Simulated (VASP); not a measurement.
Crystal: BiTeI.

```
Bi Te I
1.0
     4.39569    0.00000    0.00000
    -2.19784    3.80678    0.00000
     0.00000    0.00000    7.22272
Bi Te I
1 1 1
Direct
  0.00000 0.00000 0.92134
  0.66667 0.33333 0.68688
  0.33333 0.66667 0.21109
```

The cell is a database's computed one.

| Property | Result |
| --- | --- |
| Program | VASP 6.6.1 |
| Task | relaxation of cell and atoms |
| Functional | LDA |
| Potentials or basis | VASP PAW LDA potentials, release 64 (Bi_d, Te, I) |
| Cutoff | 600 eV |
| k mesh | 9 × 9 × 4 |
| Occupations | gaussian, width 0.03 eV |
| Spin | no spin polarisation |

At the start: pressure -2.1 GPa; volume 40.29 Å³/atom.

Question: How do energy, volume and symmetry change on relaxing?

Answer: Over 17 steps the energy falls by 29.1 meV/atom and the volume is 35.79 Å³/atom (-11.2 %); space group P3m1 (No. 156, to 0.05 Å).

The path:
```csv
step,energy change (eV),largest force (eV/Å),pressure (GPa),volume (Å³)
1,0.0000,0.1912,-2.14,120.86
2,-0.0359,0.5658,1.10,111.68
3,-0.0461,0.3239,-0.07,114.47
4,-0.0523,0.2311,-0.08,113.75
5,-0.0573,0.2634,-0.01,112.18
6,-0.0627,0.2343,-0.04,111.54
7,-0.0755,0.2013,-0.08,109.63
8,-0.0820,0.1942,0.05,105.84
9,-0.0832,0.1754,-0.05,107.16
10,-0.0859,0.1173,0.38,106.64
11,-0.0864,0.0443,0.26,106.79
12,-0.0860,0.0560,-0.40,108.35
13,-0.0872,0.0325,-0.04,107.49
14,-0.0874,0.0105,-0.03,107.40
15,-0.0874,0.0141,-0.01,107.35
16,-0.0874,0.0116,-0.01,107.37
17,-0.0874,0.0093,-0.02,107.38
```

Final structure:
```cif
data_structure
_symmetry_space_group_name_H-M 'P 1'
_symmetry_Int_Tables_number 1
_cell_length_a 4.3034
_cell_length_b 4.3034
_cell_length_c 6.6955
_cell_angle_alpha 90.000
_cell_angle_beta 90.000
_cell_angle_gamma 120.000
_cell_volume 107.38
loop_
_atom_site_label
_atom_site_type_symbol
_atom_site_fract_x
_atom_site_fract_y
_atom_site_fract_z
_atom_site_occupancy
Bi1 Bi 0.00000 0.00000 0.92116 1
Te1 Te 0.66667 0.33333 0.66693 1
I1 I 0.33333 0.66667 0.23121 1
```

Cost: the LDA cell relaxation behind this (3 atoms in its input) needed 5.9 min of wall time on one MPI rank of Intel Xeon 6975P-C (Granite Rapids). Launch command: `mpirun -np 1 vasp_std > vasp.out`. The host was shared with other jobs.
